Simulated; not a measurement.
A run of the program:

input.yaml

```yaml
crystal:
  lattice:
    - [3.1840155185, -0.0636803104, 0.0]
    - [-1.6471565257, 2.7892784802, 0.0]
    - [0.0, 0.0, 28.3873198]
  atoms:
    - { symbol: Mo, position: [0.3333333333, 0.6666666667, 0.22816477] }
    - { symbol: Mo, position: [0.3333333333, 0.6666666667, 0.77183523] }
    - { symbol: Mo, position: [0.6666666667, 0.3333333333, 0.0] }
    - { symbol: S, position: [0.6666666667, 0.3333333333, 0.17349309] }
    - { symbol: S, position: [0.6666666667, 0.3333333333, 0.71718751] }
    - { symbol: S, position: [0.3333333333, 0.6666666667, 0.94533412] }
    - { symbol: S, position: [0.6666666667, 0.3333333333, 0.28281249] }
    - { symbol: S, position: [0.6666666667, 0.3333333333, 0.82650691] }
    - { symbol: S, position: [0.3333333333, 0.6666666667, 0.05466588] }
hamiltonian:
  xc: pbe
  pseudopotentials: { kind: paw }
kpoints:
  mp_grid: { grid: [7, 7, 1] }
scf:
  occupations: { method: fermi_dirac, width: 0.05 }
output:
  forces: true
  stress: true
  eigenvalues: true
relax:
  f_tol: 0.01
  max_steps: 40
```

Potentials or basis: built-in PAW.

Run with:

```bash
$ dft run input.yaml --threads 4 --pin off --max-ram 11264MiB --backend cpu --events-out ev --progress --plain --runs-dir out
```

Hardware: 4 threads of AMD EPYC 9R45 96-Core Processor (Zen 5) (shared host).

Problem. Estimate the wall time of this run.

Solution. Wall time 20 s on 4 threads of AMD EPYC 9R45 96-Core Processor (Zen 5) (shared host), peak memory 0.78 GiB. Counts: scf iterations 74, plane waves 4889, k points 25, bands 48, ion steps 8.
